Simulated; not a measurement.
HgS: a run of the program with trial settings.

```yaml
crystal:
  lattice:
    - [0.0, 2.790765, 2.790765]
    - [2.790765, 0.0, 2.790765]
    - [2.790765, 2.790765, 0.0]
  atoms:
    - { symbol: Hg, position: [0.0, 0.0, 0.0] }
    - { symbol: S, position: [0.5, 0.5, 0.5] }
  symmetry: { tolerance: 0.001 }
total_charge: 0.5
basis:
  ecutwfc: 290
kpoints:
  mp_grid: { grid: [1, 1, 1] }
hamiltonian:
  xc: pbesol
scf:
  occupations: { method: fermi_dirac, width: "1000 K" }
  max_iter: 30
  convergence: { dr2_threshold: "1e-6 eV" }
output:
  forces: true
  stress: true
  eigenvalues: true
```

Command:

```bash
dft run input.yaml --threads 1 --pin off --max-ram 1331MiB --backend cpu --events-out ev --progress --plain --runs-dir out
```

From the log (HF is the Harris–Foulkes energy, dr2 the density residual in eV):

```text
Warning: basis.ecutwfc = 290 eV is below the records' recommended 420 eV, and the density's cutoff is lower with it unless basis.ecutrho_ratio is high enough to keep the records' density cutoff: compare with a run at a higher cutoff
Warning: scf.convergence.dr2_threshold = 1e-6 eV is looser than this run's default, which is 1e-7 eV or tighter. The error in the forces grows as the threshold's square root, so leave the key out unless less accurate forces are enough
Warning: output.stress: scf.convergence.dr2_threshold = 1e-6 eV is looser than the 2e-10 eV advised for a printed stress (1e-10 eV for each atom of the cell: 2). What an SCF threshold leaves in a stress goes as its square root, and in the free energy as the threshold itself …
Pseudopotential: Hg, paw, valence charge 20, recommended cutoff 420 eV (normal)
Pseudopotential: S, paw, valence charge 6, recommended cutoff 420 eV (normal)
Crystal: 2 atoms, lattice volume = 43.471 Å³
Basis set: ecut = 290 eV, 531 PW (Γ), exchange–correlation on 48×48×48 points (8 copies of the dense FFT grid, shifted against one another)
Bands: 17, of which v1, the nominal top of the filled ones, is band 13 counted from 1 (12 counted from 0)
Symmetry: 48 space group operations
Space group: Fm-3m (ITA 225), of the structure as read, at distance tolerance 3.5e-3 Å
k-points: 1
PAW frozen core: Hg, regenerated for the run's functional, and the local potential with it (the file was generated under x = pbe(κ = 0.804, μ = 0.2195), c = pbe(β = 0.0667))
PAW frozen core: S, regenerated for the run's functional, and the local potential with it (the file was generated under x = pbe(κ = 0.804, μ = 0.2195), c = pbe(β = 0.0667))
Initial density: superposition of atomic densities (neutral atoms scaled as one to the charged cell's electrons: chi_scale 0, normalization atom), corrected by the library's trained network
SCF iter   1: HF=-14552.550339 eV  Δρ=7.33e-2  dr2=3.27e0
SCF iter   2: HF=-14553.665977 eV  Δρ=1.34e-1  dr2=1.02e1  recentre
SCF iter   3: HF=-14551.664076 eV  Δρ=1.42e-2  dr2=1.44e-1
SCF iter   4: HF=-14551.657515 eV  Δρ=6.20e-3  dr2=2.57e-2
   ...
SCF iter   7: HF=-14551.660572 eV  Δρ=1.23e-4  dr2=9.35e-6
SCF iter   8: HF=-14551.660572 eV  Δρ=7.17e-5  dr2=4.05e-6
SCF iter   9: F=-14551.660571 eV  HF=-14551.660572 eV  Δρ=2.52e-5  dr2=5.27e-7
SCF 1 converged in 9 iterations: F = -14551.660571 eV  dr2 = 5.27e-7
SCF converged after 9 iterations
Free energy (F): -14551.660571 eV
E sigma→0 (E₀):  -14551.446662 eV
Entropy (-TS):   -0.427819 eV (-213.910 meV/atom)
Fermi energy:    9.459101 eV
--- Forces (eV/Å), atoms counted from 1 ---
  atom   1  Hg    -0.00000000    -0.00000000    -0.00000000
  atom   2  S      0.00000000     0.00000000    -0.00000000
--- Stress (GPa, compression-positive) ---
       20.655391       0.000000      -0.000000
        0.000000      20.655391       0.000000
        0.000000       0.000000      20.655391
  P = ⅓ Tr σ = 20.6554 GPa (206.554 kbar)
```

Settings here are deliberately varied, not converged. The charged cell sits in a uniform compensating background.

Wall times with 2 atoms in the input: PBEsol single point, 1.5 s; PBE single point, 2 s. They ran on one thread (processor not recorded). The times give a sense of scale, and aren't a controlled comparison. The program was a development build.
